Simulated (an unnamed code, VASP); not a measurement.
One calculation of Ta2C, two programs

```
Ta C
1.0
     3.12161    0.00000    0.00000
    -1.56081    2.70339    0.00000
     0.00000    0.00000   24.47107
Ta C
4 2
Cartesian
  1.5608 0.9011 8.5000
  0.0000 1.8023 11.0095
  1.5608 0.9011 13.5080
  0.0000 1.8023 15.9649
  0.0000 0.0000 9.7547
  0.0000 0.0000 14.7522
```

Alike in both runs: functional PBE; k mesh 9 × 9 × 1; occupations gaussian, width 0.1 eV; no spin polarisation.

The unnamed code relaxed the structure, and its values are those at the end. VASP's run is a single point on that final structure, the one shown.

|  | VASP | unnamed code |
| --- | --- | --- |
| version | VASP 6.6.1 | unnamed code |
| potentials or method | VASP PAW PBE potentials, release 64 (Ta_pv, C) | scalar-relativistic, plane waves, PAW |
| plane-wave cutoff (eV) | 520 | 420 |
| valence electrons in the cell | 52 | 60 |

|  | VASP | unnamed code | unnamed code less VASP |
| --- | --- | --- | --- |
| gap on the k mesh at the Fermi level (eV) | none | none | - |
| rms of the force components (eV/Å) | 0.206 | 0.216 | +0.0093 |
| work function, face that differs most (eV) | 4.78 | 4.78 | +0.002 |

A gap of «none» marks a metal or a gap that the smearing closes. The two sets of potentials don't hold the same shells in valence.

The runs have no spin-orbit coupling, so splittings on Ta are missing.
